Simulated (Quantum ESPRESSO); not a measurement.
# TaVN2 (P4/mmm) in Quantum ESPRESSO: single point with PBEsol

Aim: the single point of TaVN2 with PBEsol.

All numbers are computed with Quantum ESPRESSO 7.5; they aren't measurements. Logs are shortened: lines on timing, memory, paths and dates and some standing lists are left out, and cuts for length are marked.

### 1 The undisturbed crystal

Symmetry: P4/mmm, No. 123, tetragonal system. The conventional cell has a = 3.050 Å, b = 3.050 Å, c = 4.296 Å, α = 90.00°, β = 90.00°, γ = 90.00°. Ta (site symmetry 4/mmm) has 6 N at 2.15 to 2.16 Å as nearest neighbours. Around V (site symmetry 4/mmm) lie 6 N at 2.15 to 2.16 Å. N (site symmetry 4/mmm) is surrounded by 2 V at 2.15 Å and 4 Ta at 2.16 Å. N (site symmetry 4/mmm) has 2 Ta at 2.15 Å and 4 V at 2.16 Å as nearest neighbours.

The cell comes from a database or a generator and needn't be the stable form of this composition.

### 2 Single point, PBEsol, collinear spin, ferromagnetic start (atoms moved at random, drawn with an rms of 0.05 Å)

Input file pw.in:

```
&CONTROL
  calculation = 'scf'
  prefix = 'pwscf'
  outdir = './tmp'
  pseudo_dir = './pseudo'
  tprnfor = .true.
  tstress = .true.
  disk_io = 'nowf'
/
&SYSTEM
  ibrav = 0
  nat = 4
  ntyp = 3
  ecutwfc = 56
  ecutrho = 448
  nbnd = 29
  occupations = 'smearing'
  smearing = 'fd'
  degauss = 0.00367493
  nspin = 2
  starting_magnetization(1) = 0
  starting_magnetization(2) = 0.1538
  starting_magnetization(3) = 0
/
&ELECTRONS
  conv_thr = 8d-10
  electron_maxstep = 120
  mixing_beta = 0.3
/
ATOMIC_SPECIES
Ta   180.9479 ta_pbesol_v1.uspp.F.UPF
V     50.9415 v_pbesol_v1.4.uspp.F.UPF
N     14.0070 n_pbesol_v1.2.uspp.F.UPF
CELL_PARAMETERS angstrom
   3.0498670000    0.0000000000    0.0000000000
   0.0000000000    3.0498670000    0.0000000000
   0.0000000000    0.0000000000    4.2960620000
ATOMIC_POSITIONS crystal
Ta    -0.0001430000   -0.0238030000    0.0019060000
V      0.4984790000    0.4940960000    0.4925460000
N      0.4923570000    0.5018910000    0.0049190000
N      0.0071610000    0.0002770000    0.4900320000
K_POINTS automatic
9 9 6 0 0 0
```

Potentials or basis: GBRV 1.5 PBEsol.

Command:

```sh
$ OMP_NUM_THREADS=1 mpirun -n 2 pw.x -nk 2 -in pw.in > pw.out
```

pw.out:

```text
This program is part of the open-source Quantum ESPRESSO suite
     for quantum simulation of materials; please cite
         "P. Giannozzi et al., J. Phys.:Condens. Matter 21 395502 (2009);
         "P. Giannozzi et al., J. Phys.:Condens. Matter 29 465901 (2017);
         "P. Giannozzi et al., J. Chem. Phys. 152 154105 (2020);
     in publications or presentations arising from this work. More details at

     K-points division:     npool     =       2
     Subspace diagonalization in iterative solution of the eigenvalue problem:
     a serial algorithm will be used

     G-vector sticks info
     --------------------
     sticks:   dense  smooth     PW     G-vecs:    dense   smooth      PW
     Sum        1185     593    177                43167    15319    2557

     Using Slab Decomposition

     bravais-lattice index     =            0
     lattice parameter (alat)  =       5.7634  a.u.
     unit-cell volume          =     269.6677 (a.u.)^3
     number of atoms/cell      =            4
     number of atomic types    =            3
     number of electrons       =        36.00
     number of Kohn-Sham states=           29
     kinetic-energy cutoff     =      56.0000  Ry
     charge density cutoff     =     448.0000  Ry
     scf convergence threshold =      8.0E-10
     mixing beta               =       0.3000
     number of iterations used =            8  plain     mixing
     Exchange-correlation= SLA  PW   PSX  PSC
                           (   1   4  10   8   0   0   0)

     celldm(1)=   5.763413  celldm(2)=   0.000000  celldm(3)=   0.000000
     celldm(4)=   0.000000  celldm(5)=   0.000000  celldm(6)=   0.000000

     crystal axes: (cart. coord. in units of alat)
               a(1) = (   1.000000   0.000000   0.000000 )
               a(2) = (   0.000000   1.000000   0.000000 )
               a(3) = (   0.000000   0.000000   1.408606 )

     reciprocal axes: (cart. coord. in units 2 pi/alat)
               b(1) = (  1.000000  0.000000  0.000000 )
               b(2) = (  0.000000  1.000000  0.000000 )
               b(3) = (  0.000000  0.000000  0.709922 )

     PseudoPot. # 1 for Ta read from file:
     ta_pbesol_v1.uspp.F.UPF
     Pseudo is Ultrasoft + core correction, Zval = 13.0
     Generated by new atomic code, or converted to UPF format
     Using radial grid of  921 points,  7 beta functions with:
                l(1) =   0
                l(2) =   0
                l(3) =   1
                l(4) =   1
                l(5) =   2
                l(6) =   2
                l(7) =   3
     Q(r) pseudized with  6 coefficients,  rinner =    1.300   1.300   1.300
                                                       1.300   1.300   1.300
                                                       1.300

     PseudoPot. # 2 for V  read from file:
     v_pbesol_v1.4.uspp.F.UPF
     Pseudo is Ultrasoft + core correction, Zval = 13.0
     Generated by new atomic code, or converted to UPF format
     Using radial grid of  853 points,  6 beta functions with:
                l(1) =   0
                l(2) =   0
                l(3) =   1
                l(4) =   1
                l(5) =   2
                l(6) =   2
     Q(r) pseudized with  8 coefficients,  rinner =    1.100   1.100   1.100
                                                       1.100   1.100

     PseudoPot. # 3 for N  read from file:
     n_pbesol_v1.2.uspp.F.UPF
     Pseudo is Ultrasoft + core correction, Zval =  5.0
     Generated by new atomic code, or converted to UPF format
     Using radial grid of  729 points,  4 beta functions with:
                l(1) =   0
                l(2) =   0
                l(3) =   1
                l(4) =   1
     Q(r) pseudized with  8 coefficients,  rinner =    0.900   0.900   0.900

     atomic species   valence    mass     pseudopotential
     Ta               13.00   180.94790     Ta( 1.00)
     V                13.00    50.94150     V ( 1.00)
     N                 5.00    14.00700     N ( 1.00)

     Starting magnetic structure
     atomic species   magnetization
     Ta              0.000
     V               0.154
     N               0.000

     No symmetry found

   Cartesian axes

     site n.     atom                  positions (alat units)
         1        Ta     tau(   1) = (  -0.0001430  -0.0238030   0.0026848  )
         2        V      tau(   2) = (   0.4984790   0.4940960   0.6938034  )
         3        N      tau(   3) = (   0.4923570   0.5018910   0.0069289  )
         4        N      tau(   4) = (   0.0071610   0.0002770   0.6902622  )

     number of k points=   244  Fermi-Dirac smearing, width (Ry)=  0.0037

     Number of k-points >= 100: set verbosity='high' to print them.

     Dense  grid:    43167 G-vectors     FFT dimensions: (  40,  40,  60)

     Smooth grid:    15319 G-vectors     FFT dimensions: (  27,  27,  40)

     Check: negative core charge=   -0.000002
     Generating pointlists ...
     new r_m :   0.2821 (alat units)  1.6256 (a.u.) for type    1
     new r_m :   0.2834 (alat units)  1.6332 (a.u.) for type    2
     new r_m :   0.2821 (alat units)  1.6256 (a.u.) for type    3

     Initial potential from superposition of free atoms

     starting charge      35.9978, renormalised to      36.0000

     negative rho (up, down):  4.657E-02 4.658E-02
     Starting wfcs are   31 randomized atomic wfcs

     Self-consistent Calculation

     iteration #  1     ecut=    56.00 Ry     beta= 0.30
     Davidson diagonalization with overlap
     ethr =  1.00E-02,  avg # of iterations =  3.5

     negative rho (up, down):  4.716E-02 4.748E-02

     total energy              =    -327.05245968 Ry
     estimated scf accuracy    <       0.99160338 Ry

     total magnetization       =     1.39 Bohr mag/cell
     absolute magnetization    =     1.48 Bohr mag/cell

     iteration #  2     ecut=    56.00 Ry     beta= 0.30
     Davidson diagonalization with overlap
     ethr =  2.75E-03,  avg # of iterations =  1.6

     negative rho (up, down):  4.763E-02 4.825E-02

     total energy              =    -327.22869698 Ry
     estimated scf accuracy    <       0.04478922 Ry

     total magnetization       =     1.50 Bohr mag/cell
     absolute magnetization    =     1.61 Bohr mag/cell

     iteration #  3     ecut=    56.00 Ry     beta= 0.30
     Davidson diagonalization with overlap
     ethr =  1.24E-04,  avg # of iterations =  3.5

     negative rho (up, down):  4.781E-02 4.851E-02

     total energy              =    -327.23128468 Ry
     estimated scf accuracy    <       0.08242903 Ry

     total magnetization       =     1.09 Bohr mag/cell
     absolute magnetization    =     1.28 Bohr mag/cell

     iteration #  4     ecut=    56.00 Ry     beta= 0.30
     Davidson diagonalization with overlap
     ethr =  1.24E-04,  avg # of iterations =  1.1

     negative rho (up, down):  4.843E-02 4.944E-02

     total energy              =    -327.23959196 Ry
     estimated scf accuracy    <       0.00965673 Ry

     total magnetization       =     1.37 Bohr mag/cell
     absolute magnetization    =     1.49 Bohr mag/cell

     iteration #  5     ecut=    56.00 Ry     beta= 0.30
     Davidson diagonalization with overlap
     ethr =  2.68E-05,  avg # of iterations =  2.2

     negative rho (up, down):  4.905E-02 5.032E-02

     total energy              =    -327.24105186 Ry
     estimated scf accuracy    <       0.00274245 Ry

     total magnetization       =     1.26 Bohr mag/cell
     absolute magnetization    =     1.39 Bohr mag/cell

     iteration #  6     ecut=    56.00 Ry     beta= 0.30
     Davidson diagonalization with overlap
     ethr =  7.62E-06,  avg # of iterations =  3.0

     negative rho (up, down):  4.908E-02 5.029E-02

     total energy              =    -327.24150718 Ry
     estimated scf accuracy    <       0.00054039 Ry

     total magnetization       =     1.18 Bohr mag/cell
     absolute magnetization    =     1.32 Bohr mag/cell
[... 79 lines left out ...]
     total energy              =    -327.24208631 Ry
     estimated scf accuracy    <       0.00000015 Ry

     total magnetization       =     0.89 Bohr mag/cell
     absolute magnetization    =     1.01 Bohr mag/cell

     iteration # 14     ecut=    56.00 Ry     beta= 0.30
     Davidson diagonalization with overlap
     ethr =  4.17E-10,  avg # of iterations =  2.0

     negative rho (up, down):  4.912E-02 5.001E-02

     total energy              =    -327.24208665 Ry
     estimated scf accuracy    <       0.00000004 Ry

     total magnetization       =     0.89 Bohr mag/cell
     absolute magnetization    =     1.01 Bohr mag/cell

     iteration # 15     ecut=    56.00 Ry     beta= 0.30
     Davidson diagonalization with overlap
     ethr =  1.04E-10,  avg # of iterations =  1.8

     negative rho (up, down):  4.912E-02 5.001E-02

     total energy              =    -327.24208666 Ry
     estimated scf accuracy    <          6.8E-09 Ry

     total magnetization       =     0.89 Bohr mag/cell
     absolute magnetization    =     1.01 Bohr mag/cell

     iteration # 16     ecut=    56.00 Ry     beta= 0.30
     Davidson diagonalization with overlap
     ethr =  1.89E-11,  avg # of iterations =  1.6

     negative rho (up, down):  4.912E-02 5.001E-02

     total energy              =    -327.24208666 Ry
     estimated scf accuracy    <          1.0E-09 Ry

     total magnetization       =     0.89 Bohr mag/cell
     absolute magnetization    =     1.01 Bohr mag/cell

     iteration # 17     ecut=    56.00 Ry     beta= 0.30
     Davidson diagonalization with overlap
     ethr =  2.87E-12,  avg # of iterations =  2.0

     negative rho (up, down):  4.912E-02 5.001E-02

     Magnetic moment per site  (integrated on atomic sphere of radius R)
     atom   1 (R=0.282)  charge=  8.3976  magn= -0.0221
     atom   2 (R=0.283)  charge= 10.1371  magn=  0.7180
     atom   3 (R=0.282)  charge=  4.6617  magn=  0.0140
     atom   4 (R=0.282)  charge=  4.5798  magn=  0.0163

     End of self-consistent calculation

     Number of k-points >= 100: set verbosity='high' to print the bands.

     the Fermi energy is    19.3483 ev

!    total energy              =    -327.24208666 Ry
     estimated scf accuracy    <          1.7E-10 Ry
     smearing contrib. (-TS)   =      -0.00163986 Ry
     internal energy E=F+TS    =    -327.24044680 Ry

     The total energy is F=E-TS. E is the sum of the following terms:
     one-electron contribution =     -48.46555774 Ry
     hartree contribution      =      46.72593372 Ry
     xc contribution           =     -72.35308202 Ry
     ewald contribution        =    -253.14774077 Ry

     total magnetization       =     0.89 Bohr mag/cell
     absolute magnetization    =     1.01 Bohr mag/cell

     convergence has been achieved in  17 iterations

     negative rho (up, down):  4.912E-02 5.001E-02

     Forces acting on atoms (cartesian axes, Ry/au):

     atom    1 type  1   force =    -0.00991346    0.03652339   -0.01829936
     atom    2 type  2   force =     0.00471220    0.00298192    0.01533485
     atom    3 type  3   force =     0.01205363   -0.03486596   -0.01903802
     atom    4 type  3   force =    -0.00685236   -0.00463936    0.02200253

     Total force =     0.065645     Total SCF correction =     0.000020

     Computing stress (Cartesian axis) and pressure

     negative rho (up, down):  4.912E-02 5.001E-02
          total   stress  (Ry/bohr**3)                   (kbar)     P=      -99.19
  -0.00063672  -0.00002455   0.00000004          -93.67       -3.61        0.01
  -0.00002455  -0.00065586   0.00000463           -3.61      -96.48        0.68
   0.00000004   0.00000463  -0.00073035            0.01        0.68     -107.44

=------------------------------------------------------------------------------=
   JOB DONE.
=------------------------------------------------------------------------------=
```

It took 4.5 min on 2 MPI ranks of Arm Neoverse V2, shared host; peak memory 0.82 GiB.

Results:

| Item | Value |
| --- | --- |
| Free energy | -4452.3554 eV |
| Pressure | -9.9 GPa |
| Largest force | 1.081 eV/Å |
| Band gap on the k mesh | none (metal or under the smearing width) |
| Net moment | 0.89 μB per cell |
| Absolute moment | 1.01 μB per cell |
| Site moments | Ta -0.02; V +0.72; N +0.01, +0.02 μB |
| Valence electrons inside the program's atomic spheres | Ta 8.40; V 10.14; N 4.66, 4.58 |

Forces on the atoms (eV/Å):
```
Ta  -0.255  0.939 -0.470
V    0.121  0.077  0.394
N    0.310 -0.896 -0.489
N   -0.176 -0.119  0.566
```
